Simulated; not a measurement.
# LiH2BrO: field gradients at two levels of theory

Cell: an entry of the Crystallography Open Database (COD), its atoms then relaxed with PBE in this cell.

Space group Cmcm (No. 63); a = 8.0615, b = 7.9944, c = 7.9461 Å.

| site | Wyckoff | site symmetry | x | y | z |
| --- | --- | --- | --- | --- | --- |
| Li1 | 4c | m2m | 0.5000 | 0.8097 | 0.2500 |
| Li3 | 4a | 2/m.. | 0.0000 | 0.0000 | 0.5000 |
| H | 16h | 1 | 0.5953 | 0.8072 | 0.5628 |
| Br | 8g | ..m | 0.2444 | 0.0301 | 0.2500 |
| O | 8f | m.. | 0.5000 | 0.7581 | 0.5018 |

One atom of each set is listed; the run and its k-mesh use a cell of 20 atoms with edges of 5.68, 5.68, 7.95 Å.

First run. Computed with an electronic-structure code: DFT, PBE, plane waves and PAW, scalar-relativistic, 420 eV cutoff, Γ-centred 4×4×3 k-points, Fermi–Dirac smearing 0.02 eV.

```
site  V_zz (10²¹ V/m²)     η
 Li1             -0.22  0.07
 Li3             -0.21  0.04
   H              3.45  0.12
  Br              2.72  0.74
   O            -13.52  0.74
```

Second run. The same atoms and settings, except that the functional is r2SCAN and the cutoff is 500 eV.

(1) What does the second run give?

Answers

(1) 

| site | V_zz | η | change of V_zz |
| --- | --- | --- | --- |
| Li1 | -0.22 | 0.07 | 0.00 |
| Li3 | -0.21 | 0.02 | 0.00 |
| H | 3.37 | 0.13 | -0.08 |
| Br | 2.53 | 0.71 | -0.19 |
| O | -13.97 | 0.74 | -0.45 |

The largest change of V_zz is on O, from -13.52 to -13.97. In per cent, |V_zz| changes by -3 on H, -7 on Br, +3 on O (all sites that start above 0.5).

With these PAW files V_zz is typically within 2 to 3 % of all-electron values, but misses above 10 % occur on Li. The lattice is static: at room temperature water may turn and average the couplings of its hydrogen. The entry's hydrogen positions were far off; the other atoms hardly move on relaxation.
For the second run: The largest force is 0.5 eV/Å, so the atoms aren't at the calculated equilibrium and relaxing them would move these values.

Run times: of two timed runs behind this (inputs of 20 atoms), the shorter took 24 s of wall time and the longer 51 s, on one thread of Intel Xeon Platinum 8488C (Sapphire Rapids). Launch command: `dft run input.yaml --threads 1 --pin off --max-ram 2560MiB --backend cpu --events-out ev --progress --plain --runs-dir out`. The hosts were shared, so the times are rough. The program was a development build.
